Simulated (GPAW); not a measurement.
# HgSe (F-43m) in GPAW: a series of runs

One crystal, HgSe, is run at these levels: PBE, vdW-DF2, PBEsol, BEEF-vdW, TB-mBJ; tasks: band structure, equation of state, single point.

Everything below comes from runs of GPAW 26.7.0. Logs are shortened: lines on timing, memory, paths and dates and some standing lists are left out, and cuts for length are marked. The log counts tension as positive stress, the text compression.

### Step 1. The crystal as given

It takes space group F-43m (No. 216, cubic). The conventional cell has a = 6.078 Å, b = 6.078 Å, c = 6.078 Å, α = 90.00°, β = 90.00°, γ = 90.00°. Hg (site symmetry -43m) is surrounded by 4 Se at 2.63 Å. Se (site symmetry -43m) has 4 Hg at 2.63 Å as nearest neighbours.

### Step 2. Band structure, PBE

Input file run.py:

```python
from ase.dft.bandgap import bandgap
from ase.io import write
from ase.spacegroup import crystal
from ase.units import GPa
from gpaw import GPAW, PW, setup_paths

setup_paths.insert(0, '.')

# Hg 4a
# Se 4c
atoms = crystal(['Hg', 'Se'],
                basis=[[0.0, 0.0, 0.0],
                       [0.25, 0.25, 0.25]],
                spacegroup=216, setting=1,  # F-43m
                cellpar=[6.078, 6.078, 6.078, 90.0, 90.0, 90.0],
                primitive_cell=True)

calc = GPAW(mode=PW(600),
            xc='PBE',
            kpts={'size': (6, 6, 6), 'gamma': True},
            occupations={'name': 'fermi-dirac', 'width': 0.05},
            setups={'Hg': 'jth', 'Se': 'jth'},
            nbands=-9,
            convergence={'density': 1e-05, 'energy': 1e-05},
            maxiter=150,
            txt='gpaw.txt')
atoms.calc = calc
energy = atoms.get_potential_energy()
forces = atoms.get_forces()
stress = atoms.get_stress()
calc.write('gs.gpw')
write('result.traj', atoms)
print(f'Energy: {energy:.6f} eV')
print('Forces (eV/A):')
print(forces.round(4))
print('Stress (GPa):', (stress / GPa).round(3))
print('Fermi level:', round(calc.get_fermi_level(), 4), 'eV')
print(f'Gap: {bandgap(calc)[0]:.4f} eV, direct: {bandgap(calc, direct=True)[0]:.4f} eV')

path = atoms.cell.bandpath('GXWKGLUWLK,UX', npoints=100, eps=1e-4)
bs_calc = calc.fixed_density(kpts=path, symmetry='off', nbands=-20,
                             convergence={'bands': 'CBM+6.0', 'eigenstates': 1e-6}, txt='bands.txt')
bs = bs_calc.band_structure()
bs.write('bs.json')
print(f'Gap on the path: {bandgap(bs_calc)[0]:.4f} eV')
```

Potentials or basis: JTH PAW 2.0, PBE, pw.

Run with:

```console
$ OMP_NUM_THREADS=1 python run.py
```

gpaw.txt:

```text
__  _  _
 | _ |_)|_||  |
 |__||  | ||/\| - 26.7.0

Input parameters:
  mode=PW(ecut=600.0),
  convergence={'density': 1e-05, 'energy': 1e-05},
  kpts=MonkhorstPack(size=(6, 6, 6), gamma=True),
  maxiter=150,
  nbands=-9,
  occupations=Occupations(name='fermi-dirac', width=0.05),
  setups={'Hg': 'jth', 'Se': 'jth'},
  xc=XC(name='PBE')

Diagonalizing LCAO Hamiltonian
Converting LCAO to pw mode

            Se

       Hg

Atoms  # Å, Bohr magnetons
|   | symbol |        x |        y |        z |    initial magnetic moments |
|---|--------|----------|----------|----------|-----------------------------|
| 0 |     Hg | 0.000000 | 0.000000 | 0.000000 | ( 0.0000,  0.0000,  0.0000) |
| 1 |     Se | 1.519500 | 1.519500 | 1.519500 | ( 0.0000,  0.0000,  0.0000) |

Unit cell  # Å
| periodic |        x |        y |        z |  lengths |    angles |
|----------|----------|----------|----------|----------|-----------|
|      yes | 0.000000 | 3.039000 | 3.039000 | 4.297795 | 60.000000 |
|      yes | 3.039000 | 0.000000 | 3.039000 | 4.297795 | 60.000000 |
|      yes | 3.039000 | 3.039000 | 0.000000 | 4.297795 | 60.000000 |

Number of symmetries: 24
Symmetry operations  # r_c * U_cc + t_c -> r_c
|    | kind |            matrix            |
|----|------|------------------------------|
|  0 |  E   |  1, 0, 0,  0, 1, 0,  0, 0, 1 |
|  1 |  σ   |  1, 0, 0,  0, 0, 1,  0, 1, 0 |
|  2 |  σ   |  1, 0,-1,  0, 1,-1,  0, 0,-1 |
|  3 |  C3  |  1, 0,-1,  0, 0,-1,  0, 1,-1 |
|  4 |  C3  |  1,-1, 0,  0,-1, 1,  0,-1, 0 |
|  5 |  σ   |  1,-1, 0,  0,-1, 0,  0,-1, 1 |
|  6 |  σ   |  0, 1, 0,  1, 0, 0,  0, 0, 1 |
|  7 |  C3  |  0, 1, 0,  0, 0, 1,  1, 0, 0 |
|  8 |  C2  |  0, 1,-1,  1, 0,-1,  0, 0,-1 |
|  9 |  S4  |  0, 1,-1,  0, 0,-1,  1, 0,-1 |
| 10 |  C3  |  0, 0, 1,  1, 0, 0,  0, 1, 0 |
| 11 |  σ   |  0, 0, 1,  0, 1, 0,  1, 0, 0 |
| 12 |  S4  |  0, 0,-1,  1, 0,-1,  0, 1,-1 |
| 13 |  C3  |  0, 0,-1,  0, 1,-1,  1, 0,-1 |
| 14 |  S4  |  0,-1, 1,  1,-1, 0,  0,-1, 0 |
| 15 |  C2  |  0,-1, 1,  0,-1, 0,  1,-1, 0 |
| 16 |  C3  |  0,-1, 0,  1,-1, 0,  0,-1, 1 |
| 17 |  S4  |  0,-1, 0,  0,-1, 1,  1,-1, 0 |
| 18 |  S4  | -1, 1, 0, -1, 0, 1, -1, 0, 0 |
| 19 |  C3  | -1, 1, 0, -1, 0, 0, -1, 0, 1 |
| 20 |  C3  | -1, 0, 1, -1, 1, 0, -1, 0, 0 |
| 21 |  S4  | -1, 0, 1, -1, 0, 0, -1, 1, 0 |
| 22 |  σ   | -1, 0, 0, -1, 1, 0, -1, 0, 1 |
| 23 |  C2  | -1, 0, 0, -1, 0, 1, -1, 1, 0 |

BZ-sampling:
  Number of BZ points: 216
  Number of IBZ points: 16

  Monkhorst-Pack size: [6, 6, 6]
  Monkhorst-Pack shift: [0.08333333333333333, 0.08333333333333333, 0.08333333333333333]

K-points  # in reciprocal-cell coordinates
|     |                                coordinates |     weight |
|-----|--------------------------------------------|------------|
|   0 | (  0.00000000,   0.00000000,   0.00000000) | 0.00462963 |
|   1 | (  0.16666667,   0.16666667,   0.00000000) | 0.02777778 |
|   2 | (  0.16666667,   0.16666667,   0.16666667) | 0.03703704 |
|   3 | (  0.33333333,   0.16666667,   0.16666667) | 0.05555556 |
|   4 | (  0.33333333,   0.33333333,  -0.33333333) | 0.05555556 |
|   5 | (  0.33333333,   0.33333333,   0.00000000) | 0.02777778 |
|   6 | (  0.33333333,   0.33333333,   0.16666667) | 0.11111111 |
|   7 | (  0.33333333,   0.33333333,   0.33333333) | 0.03703704 |
|   8 | (  0.50000000,   0.33333333,  -0.33333333) | 0.11111111 |
|   9 | (  0.50000000,   0.33333333,  -0.16666667) | 0.05555556 |
| ... |                                            |            |
|  15 | (  0.50000000,   0.50000000,   0.50000000) | 0.01851852 |

Plane wave coefficients: 1895
Cutoff: 600.0 eV

Spin-components: 1 (collinear spins)
Bands:           18
Projectors:      10
Spin-degeneracy: 2
Datatype:        complex128

Parallelization:
  kpt:    1
  domain: 1
  band:   1

Density:
  Valence electrons: 18.0
  Components: 1
  Grid points: [25 25 25]
  Charge: 0.0  # |e|

Potential:
  Grid points: [25 25 25]

species:
  Hg:
    name:    Mercury
    Z:       80.0
    valence: 12
    core:    68
    charge:  0.0  # [|e|]
    compensation charges:
      type: sinc
      rc: 1.19  # [Å]
      lmax: 2
    cutoffs:
      filter: 1.27  # [Å]
      core: 2.72  # [Å]
    projectors
    | kind |    occ | energy [eV] | rcut [Å] |
    |------|--------|-------------|----------|
    |   6s |  2.000 |      -6.817 |    1.270 |
    |    s |        |      37.416 |    1.270 |
    |   6p |  0.000 |      -1.046 |    1.270 |
    |    p |        |      61.226 |    1.270 |
    |   5d | 10.000 |      -9.860 |    1.270 |
    |    d |        |       6.803 |    1.270 |

    Using partial waves for Hg as LCAO basis

  Se:
    name:    Selenium
    Z:       34.0
    valence: 6
    core:    28
    charge:  0.0  # [|e|]
    compensation charges:
      type: bessel
      rc: 1.06  # [Å]
      lmax: 2
    cutoffs:
      filter: 1.17  # [Å]
      core: 2.70  # [Å]
    projectors
    | kind |    occ | energy [eV] | rcut [Å] |
    |------|--------|-------------|----------|
    |   4s |  2.000 |     -17.287 |    1.170 |
    |    s |        |      20.409 |    1.170 |
    |   4p |  4.000 |      -6.511 |    1.008 |
    |    p |        |      40.817 |    1.008 |

    Using partial waves for Se as LCAO basis

Reference energy: -600083.862759  # eV

eigensolver:
  PPCG
  Converge bands: occupied
  niter=2

density mixing:
  MSR1-Mixer
  Pratt-step length: 0.05
  Maximum mixing coefficient: 0.75
  Old densities: 10
  SVD Regularization: 0.005
  Good broyden scale: 1.0
  Trust region scale: 1.0
  Backstep threshold: 4.0
  History deletion threshold: 6.0
  Fourier metric: weight=20.0, sigma=0.015

occupation numbers:
  Fermi-Dirac:
    width: 0.0500  # eV

poisson solver:
  ecut: 4800.0  # eV

xc functional:
  name: PBE with 2 nearest neighbor stencil

convergence criteria:
- Maximum integral of absolute [dens]ity change: 1e-05 electrons / valence electron
- Maximum [total energy] change in last 3 cyles: 1e-05 eV / valence electron
- Maximum integral of absolute [eigenst]ate change: 4e-08 eV^2 / valence electron
maximum number of iterations: 150

SCF iterations
|iter     | |      energy | eigst |  dens |
|---------|-|-------------|-------|-------|
|iter:   1| |   -3.865703 | -0.34 |       |
|iter:   2| |   -3.933921 | -0.94 | -1.26 |
|iter:   3| |   -3.787834 | -1.12 | -1.29 |
|iter:   4| |   -3.760734 | -1.81 | -1.74 |
|iter:   5| |   -3.762174 | -2.58 | -2.11 |
|iter:   6| |   -3.762211 | -3.56 | -2.66 |
|iter:   7| |   -3.762229c| -4.55 | -3.10 |
|iter:   8| |   -3.762236c| -5.36 | -3.54 |
|iter:   9| |   -3.762238c| -5.84 | -4.17 |
|iter:  10| |   -3.762238c| -6.45 | -4.81 |
|iter:  11| |   -3.762238c| -6.91 | -5.05c|
|iter:  12| |   -3.762238c| -7.46c| -5.49c|

Converged in 12 steps
Energy contributions relative to reference atoms: (reference = -600083.862759)

Energy contributions:
  Kinetic:           9.779349
  Coulomb:          -7.152514
  Zero:              0.101636
  External:          0.000000
  Xc:               -6.490212
  Entropy:          -0.000993
  Spinorbit:         0.000000
  ----------------------------
  Free energy:      -3.762735
  Extrapolated:     -3.762238

dipole moment: (-28.837797, -28.837797, -28.837797)  # |e|*Ang

Fermi level: 3.235
Eigenvalues  # (at kpt = [0.000, 0.000, 0.000])
| band index |      eig [eV] | occ [0-2] |
|------------|---------------|-----------|
|          0 |       -10.288 |     2.000 |
|        ... |               |           |
|          2 |        -3.993 |     2.000 |
|          3 |        -3.993 |     2.000 |
|          4 |        -3.250 |     2.000 |
|          5 |        -3.250 |     2.000 |
|          6 |         2.267 |     2.000 |
|          7 |         3.197 |     1.358 |
[... 8 lines left out ...]
|         16 |        15.192 |     0.000 |
|         17 |        15.192 |     0.000 |

No gap
No difference between direct/indirect transitions

Forces  # eV/Ang
|       x |        y |       z |
|---------|----------|---------|
| 0.00000 |  0.00000 | 0.00000 |  # Hg   0
| 0.00000 | -0.00000 | 0.00000 |  # Se   1

Stress tensor  # eV/Ang^3
|         x |         y |         z |
|-----------|-----------|-----------|
| -0.036743 | -0.000000 |  0.000000 |
| -0.000000 | -0.036743 |  0.000000 |
|  0.000000 |  0.000000 | -0.036743 |

# Writing to gs.gpw (mode='')
```

bands.txt:

```text
Diagonalizing LCAO Hamiltonian
Converting LCAO to pw mode
convergence criteria:
- Maximum integral of absolute [eigenst]ate change: 1e-06 eV^2 / valence electron
maximum number of iterations: 150

SCF iterations
|iter     | |      energy | eigst |  dens |
|---------|-|-------------|-------|-------|
|iter:   1| |             | +0.05 |       |
[... 109 lines left out ...]
         [0.625     , 0.25      , 0.625     ],
         [0.60416667, 0.20833333, 0.60416667],
         [0.58333333, 0.16666667, 0.58333333],
         [0.5625    , 0.125     , 0.5625    ],
         [0.54166667, 0.08333333, 0.54166667],
         [0.52083333, 0.04166667, 0.52083333],
         [0.5       , 0.        , 0.5       ]])),
  maxiter=150,
  nbands=-20,
  occupations=Occupations(name='fermi-dirac', width=0.05),
  setups={'Hg': 'jth', 'Se': 'jth'},
  symmetry=Symmetry(point_group=False, time_reversal=False),
  xc=XC(name='PBE')
```

Run time: 2.6 min. Hardware: 1 thread of Intel Xeon at 2.50GHz (Skylake/Cascade Lake), shared host; peak memory 0.31 GiB.

Results:

* Free energy: -3.7627 eV
* Pressure: 5.9 GPa
* Band gap along the path: none (metal or under the smearing width)

Levels at the corners of the path, in eV from the Fermi level:
```tsv
point	band 6	band 7	band 8	band 9	band 10	band 11	band 12	band 13
Γ	-6.49	-0.97	-0.04	-0.04	-0.04	5.45	5.45	5.45
X	-6.11	-5.15	-2.35	-2.35	2.74	2.97	8.46	9.84
W	-5.86	-5.36	-2.79	-2.47	3.59	5.12	6.07	7.46
K	-5.95	-5.31	-2.94	-1.93	2.90	4.47	7.96	8.22
Γ	-6.49	-0.97	-0.04	-0.04	-0.04	5.45	5.45	5.45
L	-6.15	-5.57	-1.02	-1.02	1.08	6.22	6.22	7.00
U	-5.95	-5.31	-2.94	-1.93	2.90	4.47	7.96	8.22
W	-5.86	-5.36	-2.79	-2.47	3.59	5.12	6.07	7.46
L	-6.15	-5.57	-1.02	-1.02	1.08	6.22	6.22	7.00
K	-5.95	-5.31	-2.94	-1.93	2.90	4.47	7.96	8.22
U	-5.95	-5.31	-2.94	-1.93	2.90	4.47	7.96	8.22
X	-6.11	-5.15	-2.35	-2.35	2.74	2.97	8.46	9.84
```

Caveat: the program truncates these outside data sets; spin-orbit coupling is left out, which moves the levels of the heavy elements.

(Part 1 of 3 ends here.)
